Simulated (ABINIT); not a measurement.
CuPd (Skaergaardite) in ABINIT: convergence with tolvrs

Input of the first run (tolvrs 0.01); the others differ in this setting and in those tied to it:

The input run.abi:

```
# Pseudopotentials
pp_dirpath "./"
pseudos "46_Pd_18_1.9_2.2_pbe_n_v1.0.psp8, 29_Cu_19_1.7_1.9_pbe_n_v1.0.psp8"

# Structure
acell 5.6465016604 5.6465016604 5.6465016604
rprim
     1.0000000000     0.0000000000     0.0000000000
     0.0000000000     1.0000000000     0.0000000000
     0.0000000000     0.0000000000     1.0000000000
ntypat 2
znucl 46 29
natom 2
typat 1 2
xred
     0.5000000000     0.5000000000     0.5000000000
     0.0000000000     0.0000000000     0.0000000000

# Plane-wave basis
ecut 37.0

# k points
kptopt 1
ngkpt 9 9 9
nshiftk 1
shiftk 0.0 0.0 0.0

# Exchange and correlation
ixc 11

# Bands and occupations
nband 23
occopt 7
tsmear 0.1 eV

# SCF cycle
nstep 100
tolvrs 0.01

# Output
iomode 3
prtwf 0
prtden 0
prteig 0
prtebands 0
```

Potentials or basis: SPMS NC PBE v1.0.

Command:

```sh
$ abinit run.abi > log 2>&1
```

Hardware: 1 thread of Arm Neoverse V2, with other jobs on the host.

Question: The values tried are 0.01, 0.001, 0.0001, 1e-05, 1e-06, 1e-08, 1e-10, 1e-13, loosest first. From which on does the pressure stay within 0.1 GPa of the tightest run that finished?

Answer: From 0.0001 on.

```csv
tolvrs,"energy less the tightest run, at zero smearing (meV/atom)",pressure (GPa),SCF cycles,CPU time (s),peak memory (GiB)
0.01,0.01,4.31,6,23,0.08
0.001,0.00,4.69,7,26,0.08
0.0001,0.00,4.91,8,30,0.08
1e-05,0.00,4.88,9,32,0.08
1e-06,0.00,4.88,9,32,0.08
1e-08,0.00,4.89,10,35,0.08
1e-10,0.00,4.89,10,35,0.08
1e-13,0.00,4.89,12,41,0.08
```

Against the tightest run, the energy stays within 1 meV/atom from 0.01 on. The tightest run that finished is the yardstick and may itself not be fully converged.
